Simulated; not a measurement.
## MnAu under changes of volume

One of the cells (16.503 Å³/atom); the others are scaled copies at fixed shape and fractional positions:

```
CELL_PARAMETERS angstrom
3.20776 0.00000 0.00000
0.00000 3.20776 0.00000
0.00000 0.00000 3.20776
ATOMIC_POSITIONS crystal
Au 0.00000 0.00000 0.00000
Mn 0.50000 0.50000 0.50000
```

The cell comes from a database or a generator and needn't be the stable form of this composition.

| Quantity | Value |
| --- | --- |
| Program | unnamed code |
| Functional | HSE06 |
| Potentials or basis | built-in PAW |
| Cutoff | 420 eV (not typed: the program's choice for these potentials) |
| k mesh | 6 × 6 × 6 |
| Occupations | fermi-dirac, width 0.05 eV |
| Spin | collinear spin, ferromagnetic start |
| Starting moments | [0.0, 4.0] μB |

| volume (Å³/atom) | energy over the lowest point (meV/atom) | pressure (GPa) | moment (μB per cell) |
| --- | --- | --- | --- |
| 15.513 | ? | ? | ? |
| 15.843 | 45.31 | 11.5 | 4.49 |
| 16.173 | 24.88 | 8.2 | 4.50 |
| 16.503 | 10.92 | 5.2 | 4.50 |
| 16.834 | 2.88 | 2.6 | 4.51 |
| 17.164 | 0.00 | 0.2 | 4.51 |
| 17.494 | 1.67 | -1.8 | 4.51 |

Question: What does the run at 15.513 Å³/atom give?

Answer: Energy over the lowest point 73.00 meV/atom; pressure 15.2 GPa; moment 4.47 μB per cell.

Worked out: A Birch-Murnaghan fit of order 3 (a polynomial in V^(-2/3)) to the other rows has its minimum at 17.20 Å³/atom with B0 = V·E''(V) = 114 GPa and B' = 5.3. It gives 73.21 meV/atom at 15.513 Å³/atom, against the run's 73.00, and -dE/dV = 15.5 GPa, against 15.2. A straight line through the other rows of the moment, of slope 0.0121 μB per Å³/atom, extrapolates to 4.49 μB, against the run's 4.47.

Energies are extrapolated to zero smearing.

Caveats: the magnetic or orbital state may not be the lowest; the PAW data sets come from PBE, with cores solved anew for the run's functional, which leaves a small shift of forces and pressure; the thresholds are loose for stress.

Run times: 7 timed runs behind this (HSE06 single point; inputs of 2 atoms) took 22 to 40 s of wall time each (median 28 s), on one NVIDIA H100 GPU, with 2 threads of AMD EPYC 7R13 (Zen 3). The hosts were shared with other jobs. The program was a development build.
